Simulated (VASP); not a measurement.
**TaSb2: relaxation of cell and atoms with LDA**

TaSb2:

```
Ta Sb
1.0
     5.13767   -1.84888    0.00000
     5.13767    1.84888    0.00000
    -4.24569    0.00000    7.19933
Ta Sb
2 4
Direct
  0.84886 0.84886 0.81101
  0.15114 0.15114 0.18899
  0.14828 0.14828 0.53530
  0.85172 0.85172 0.46470
  0.40462 0.40462 0.11031
  0.59538 0.59538 0.88969
```

The cell is a database's computed one.

```yaml
Program: VASP 6.6.1
Task: relaxation of cell and atoms
Functional: LDA
Potentials_or_basis: VASP PAW LDA potentials, release 64 (Ta_pv, Sb)
Cutoff: 600 eV
k_mesh: 12 × 12 × 6
Occupations: methfessel-paxton, width 0.1 eV
Spin: no spin polarisation
Further_INCAR_settings: ALGO = Normal; EDIFF = 1e-06; IBRION = 2; EDIFFG = -0.01; NSW = 90; ISIF = 3
```

- Relaxed volume: 21.76 Å³/atom
- Relaxed cell: a = 5.396 Å, b = 5.396 Å, c = 8.234 Å, α = 118.47°, β = 118.47°, γ = 39.14°
- Space group after relaxing (to 0.05 Å): C2/m (No. 12)
- Energy gained by relaxing: 17.2 meV/atom
- Ionic steps: 15
- Pressure after relaxing: 0.0 GPa
- Largest force after relaxing: 0.005 eV/Å
- Band gap on the k mesh: none (metal or under the smearing width)

Forces in eV/Å, atoms in the order of the input:
```
Ta  -0.004  0.000  0.004
Ta   0.004  0.000 -0.004
Sb   0.000  0.000  0.000
Sb   0.000  0.000  0.000
Sb   0.004  0.000 -0.002
Sb  -0.004  0.000  0.002
```

Step by step:
```tsv
step	energy change (eV)	largest force (eV/Å)	pressure (GPa)	volume (Å³)
1	0.0000	0.1629	-5.00	136.77
2	0.1245	0.7264	9.28	123.16
3	-0.0940	0.2267	-0.09	131.15
4	-0.0940	0.2326	0.01	131.04
5	-0.1007	0.1360	0.02	130.77
6	-0.1023	0.0601	0.03	130.54
7	-0.1023	0.0652	0.03	130.55
8	-0.1031	0.0270	-0.05	130.60
9	-0.1031	0.0285	-0.05	130.59
10	-0.1033	0.0172	0.07	130.46
11	-0.1033	0.0194	0.12	130.41
12	-0.1034	0.0133	0.04	130.49
13	-0.1034	0.0119	0.02	130.51
14	-0.1034	0.0116	0.02	130.52
15	-0.1034	0.0052	-0.01	130.54
```

Final structure:
```
Ta Sb
1.0
     5.08430   -1.80741    0.01254
     5.08430    1.80741    0.01254
    -4.18403    0.00000    7.09226
Ta Sb
2 4
Cartesian
  5.2401 0.0000 5.7780
  0.7444 0.0000 1.3394
  -0.7318 0.0000 3.7980
  6.7164 0.0000 3.3193
  3.6448 0.0000 0.8168
  2.3397 0.0000 6.3005
```

Levels at points of the mesh, in eV from the Fermi level:
| k point | band 18 | band 19 | band 20 | band 21 | band 22 | band 23 | band 24 | band 25 |
| --- | --- | --- | --- | --- | --- | --- | --- | --- |
| (0.00, 0.00, 0.00) | -1.66 | -1.04 | -0.91 | -0.51 | 0.62 | 1.47 | 2.25 | 2.33 |
| (0.50, 0.00, 0.00) | -1.94 | -1.74 | -1.53 | -1.08 | 1.30 | 1.67 | 2.13 | 2.33 |
| (0.50, 0.50, 0.00) | -0.94 | -0.83 | -0.37 | 0.08 | 0.47 | 0.58 | 1.59 | 2.21 |
| (0.00, 0.00, 0.50) | -1.76 | -1.29 | -1.03 | -0.26 | 0.17 | 1.77 | 1.91 | 1.98 |
| (0.50, 0.00, 0.50) | -2.29 | -1.78 | -1.38 | -0.68 | 0.37 | 1.20 | 1.44 | 2.23 |
| (0.50, 0.50, 0.50) | -1.12 | -0.58 | -0.57 | 0.03 | 0.35 | 1.01 | 1.61 | 1.68 |

Run time: 19 min on 4 MPI ranks on Intel(R) Xeon(R) 6975P-C (Granite Rapids), with other jobs on the host, peak memory 1 GiB a rank.

The run has no spin-orbit coupling, so splittings on Sb, Ta are missing.
